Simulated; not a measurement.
All numbers below come from an electronic-structure code, DFT PBE, scalar-relativistic, plane waves, PAW. All cells share a 420 eV cutoff and Γ-centred k meshes spaced about 0.3 Å⁻¹ or finer (0.25 for metals, 2π included). No spin polarisation.

Temperature and zero-point effects are left out.

Two relaxed structures of Ba₂Bi₃:

A.

```cif
data_structure
_symmetry_space_group_name_H-M 'P-3m1'
_symmetry_Int_Tables_number 164
_cell_length_a 5.1138
_cell_length_b 5.1138
_cell_length_c 10.1959
_cell_angle_alpha 90.000
_cell_angle_beta 90.000
_cell_angle_gamma 120.000
_cell_volume 230.91
loop_
_atom_site_label
_atom_site_type_symbol
_atom_site_symmetry_multiplicity
_atom_site_Wyckoff_symbol
_atom_site_fract_x
_atom_site_fract_y
_atom_site_fract_z
_atom_site_occupancy
Ba1 Ba 2 d 0.66667 0.33333 0.81638 1
Bi1 Bi 2 d 0.66667 0.33333 0.44373 1
Bi2 Bi 1 a 0.00000 0.00000 0.00000 1
```

B.

```cif
data_structure
_symmetry_space_group_name_H-M 'Immm'
_symmetry_Int_Tables_number 71
_cell_length_a 4.8887
_cell_length_b 7.9216
_cell_length_c 10.2652
_cell_angle_alpha 90.000
_cell_angle_beta 90.000
_cell_angle_gamma 90.000
_cell_volume 397.53
loop_
_atom_site_label
_atom_site_type_symbol
_atom_site_symmetry_multiplicity
_atom_site_Wyckoff_symbol
_atom_site_fract_x
_atom_site_fract_y
_atom_site_fract_z
_atom_site_occupancy
Ba1 Ba 4 i 0.50000 0.50000 0.27799 1
Bi1 Bi 4 h 0.50000 0.79438 0.00000 1
Bi2 Bi 2 d 0.00000 0.50000 0.00000 1
```

Question: Which would you expect to be lower, and how large is the difference?

Answer: B is lower, by 140 meV/atom. A has space group P-3m1 (No. 164), 46.2 Å³/atom and no gap on its mesh; B has space group Immm (No. 71), 39.8 Å³/atom and no gap. Counting all near atoms (those within 1.25 times the shortest distance at each site; a plus sign parts nearer from farther groups; a slash parts the counts of unlike sites), A has Ba 7, Bi 3+1/6 and B has Ba 8+3, Bi 4+4/9. The denser one is the lower, and pressure would at first widen the difference. In A, around Ba lie 3 Bi at 3.50 Å and 4 Bi at 3.80–3.97 Å; around Bi on a site of symmetry 3m lie 3 Bi at 3.17 Å and 4 Ba at 3.80–3.97 Å; Bi on a site of symmetry -3m is surrounded by 6 Ba at 3.50 Å. In B, around Ba lie 8 Bi at 3.69–3.76 Å, 7 Ba at 4.56–4.89 Å and 2 Bi at 4.57 Å; Bi on a site of symmetry m2m is surrounded by 3 Bi at 3.26–3.38 Å and 6 Ba at 3.69–3.72 Å; Bi on a site of symmetry mmm has 4 Bi at 3.38 Å and 4 Ba at 3.76 Å. Both come from trial cells of a structure search. B has the structure into which a measured cell (COD) relaxes.

Spin–orbit coupling, which can matter for Bi, is left out. With atoms moved at random, B came back. A had no clear such test and can be a saddle point.

Wall-clock times, where recorded: PBE cell relaxation (4 runs, 5 atoms), 57 s to 5.5 min each on one thread; PBE phonon run, 34 min on 3 threads. They ran on Intel Xeon at 2.7 GHz. Launch command of the longest: `dft run input.yaml --threads 3 --pin off --max-ram 7680MiB --backend cpu --events-out ev --progress --plain --runs-dir out`. Each time covers all that its run computed. The hosts were shared, and the program was a development build.
